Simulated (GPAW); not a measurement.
Crystal: NbRu.

```
Ru Nb
1.0
     2.32893   -1.63712    0.00000
     2.32893    1.63712    0.00000
    -0.01449    0.00000    4.23709
Ru Nb
1 1
Direct
  0.50000 0.50000 0.50000
  0.00000 0.00000 0.00000
```

The cell comes from a database or a generator and needn't be the stable form of this composition.

* Program: GPAW 26.7.0
* Task: relaxation of cell and atoms
* Functional: PBEsol
* Potentials or basis: PAW data sets generated in the run's folder for this functional
* Cutoff: 600 eV
* Basis: pw
* k mesh: 7 × 7 × 4
* Occupations: fermi-dirac, width 0.05 eV
* Spin: no spin polarisation

At the start: pressure -10.5 GPa; volume 16.15 Å³/atom.

**Question.** How do energy, volume and symmetry change on relaxing?

**Answer.** Over 11 steps the energy falls by 32.1 meV/atom and the volume is 15.33 Å³/atom (-5.1 %); space group Cmmm (No. 65, to 0.05 Å).

Step by step:
| step | energy change (eV) | largest force (eV/Å) | pressure (GPa) | volume (Å³) |
| --- | --- | --- | --- | --- |
| 1 | 0.0000 | 0.0000 | -10.55 | 32.31 |
| 2 | -0.0384 | 0.0000 | -5.82 | 31.58 |
| 3 | -0.0559 | 0.0000 | 0.67 | 30.70 |
| 4 | -0.0572 | 0.0000 | 0.50 | 30.71 |
| 5 | -0.0610 | 0.0000 | -0.01 | 30.70 |
| 6 | -0.0611 | 0.0000 | -0.03 | 30.69 |
| 7 | -0.0612 | 0.0000 | -0.04 | 30.69 |
| 8 | -0.0618 | 0.0000 | -0.07 | 30.67 |
| 9 | -0.0626 | 0.0000 | -0.08 | 30.65 |
| 10 | -0.0634 | 0.0000 | -0.06 | 30.64 |
| 11 | -0.0641 | 0.0000 | -0.01 | 30.65 |

Final structure:
```
CELL_PARAMETERS angstrom
2.24710 -1.59526 0.00422
2.24710 1.59526 0.00422
-0.00624 0.00000 4.27533
ATOMIC_POSITIONS crystal
Ru 0.50000 0.50000 0.50000
Nb 0.00000 0.00000 0.00000
```

Caveat: the k mesh is coarse (spacing up to 0.37 Å⁻¹), so the values aren't converged; the real-space grid changes only in steps as the cell moves.

The PBEsol cell relaxation behind this (2 atoms in its input) took 3.7 min (wall time) on one thread of Arm Neoverse V2. The host was shared with other jobs, which can slow a run.
